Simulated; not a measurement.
The system is HgSe.

```xyz
2
Lattice="0.0000 2.9046 2.9046 2.9046 0.0000 2.9046 2.9046 2.9046 0.0000" Properties=species:S:1:pos:R:3 pbc="T T T"
Hg    0.0000    0.0000    0.0000
Se    2.9046    2.9046    2.9046
```

Measurements of this composition are mostly on another form, of space group No. 216.

Base run:

* Program: an electronic-structure code
* Functional: PBE
* Potentials or basis: all-electron LAPW, scalar-relativistic
* Cutoff: 216 eV (chosen from the basis error)
* Basis error allowed: 0.001 eV/atom
* k mesh: 8 × 8 × 8
* Occupations: fermi-dirac, width 0.05 eV
* Spin: no spin polarisation

Its results: pressure -0.4 GPa.

Question: The run is repeated on the same cell with these changes: functional from PBE to LDA. What comes out?

Answer: Pressure -6.3 GPa.

LDA binds more tightly than PBE, so the same cell stands under less pressure.

Wall times with 2 atoms in the input: LDA band structure, 20 s; PBE band structure, 29 s. They ran on one thread of AMD EPYC 7R43 (Zen 3). The times give a sense of scale, and aren't a controlled comparison. The hosts were shared, and the program was a development build.
